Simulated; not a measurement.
One atom moved along a line in In$_{3}$GaN$_{4}$

Method: DFT PBE, scalar-relativistic, plane waves, PAW. The runs took a 420 eV cutoff, a Γ-centred 12×12×4 mesh and Gaussian smearing (0.15 eV). No spin polarisation. Energies are free energies at this smearing, counted from the undisturbed cell; pressure is positive in compression.

Zero of the scan (relaxed at this level; it needn't be the usual structure):

```xyz
8
Lattice="3.4906 0.0000 0.0000 -1.7453 3.0230 0.0000 0.0000 0.0000 11.3656" Properties=species:S:1:pos:R:3 pbc="T T T"
In   -1.7453    3.0230    8.5187
In    0.0000    2.0153    0.0996
In    0.0000    2.0153    5.5702
Ga   -1.7453    3.0230    2.8027
N    -1.7453    3.0230    0.8505
N    -1.7453    3.0230    6.3394
N     0.0000    2.0153    3.3671
N     0.0000    2.0153    9.2853
```

Atom 7 (N) is moved by x along the Cartesian unit vector (0.000, -0.625, -0.781); the cell and all other atoms stay fixed. The cell is metallic on the mesh throughout.

```tsv
x (Å)	ΔE (meV/cell)	force along x on the moved atoms (eV/Å)
-0.3000	507.9	3.54
-0.2250	279.8	2.56
-0.1500	122.3	1.65
-0.0750	30.2	0.81
0.0000	0.0	0.00
0.0750	29.9	-0.80
0.1500	120.4	-1.62
0.2250	273.9	-2.49
0.2625	375.8	-2.95
0.3000	495.4	-3.44
```

Cost: 10 runs of about 11 core-minutes in all, on Intel Xeon Platinum 8259CL (Skylake/Cascade Lake) (shared hosts).